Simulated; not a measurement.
The system is VH.

```
V H
1.0
     0.00000    1.96375    1.96375
     1.96375    0.00000    1.96375
     1.96375    1.96375    0.00000
V H
1 1
Direct
  0.00000 0.00000 0.00000
  0.50000 0.50000 0.50000
```

The cell comes from a database or a generator and needn't be the stable form of this composition.

Base run:

| Quantity | Value |
| --- | --- |
| Program | unnamed code |
| Functional | PBE |
| Potentials or basis | built-in PAW |
| Cutoff | 420 eV (not typed: the program's choice for these potentials) |
| k mesh | 10 × 10 × 10 |
| Occupations | fermi-dirac, width 0.05 eV |
| Spin | collinear spin, ferromagnetic start |
| Starting moments | [2.0, 0.0] μB |
| Fixed moment | 2 μB |

Its results: pressure 16.4 GPa; site moments V +1.26; H +0.08 μB.

After a change of settings the same cell gave: pressure 64.1 GPa; site moments V +2.39; H +0.15 μB. Which change was it?
A. fixed moment from 2 μB to 1 μB; moments at the start from [2.0, 0.0] to [1.0, 0.0]
B. fixed moment from 2 μB to 1.5 μB; moments at the start from [2.0, 0.0] to [1.5, 0.0]
C. fixed moment from 2 μB to 4 μB; moments at the start from [2.0, 0.0] to [4.0, 0.0]
D. fixed moment from 2 μB to 0.5 μB; moments at the start from [2.0, 0.0] to [0.5, 0.0]

C.

Caveats: the total moment is fixed, so each spin has its own Fermi level; the thresholds are loose for stress; the pressure on the cell as given is tens of GPa (some runs).

Time and hardware: 7 timed runs behind this (PBE single point; inputs of 2 atoms) took 0.71 to 0.98 s of wall time each (median 0.76 s), on 2 threads of Arm Neoverse V2. Launch command: `dft run input.yaml --threads 2 --pin off --max-ram 5632MiB --backend cpu --events-out ev --progress --plain --runs-dir out`. The hosts were shared with other jobs. The program was a development build.
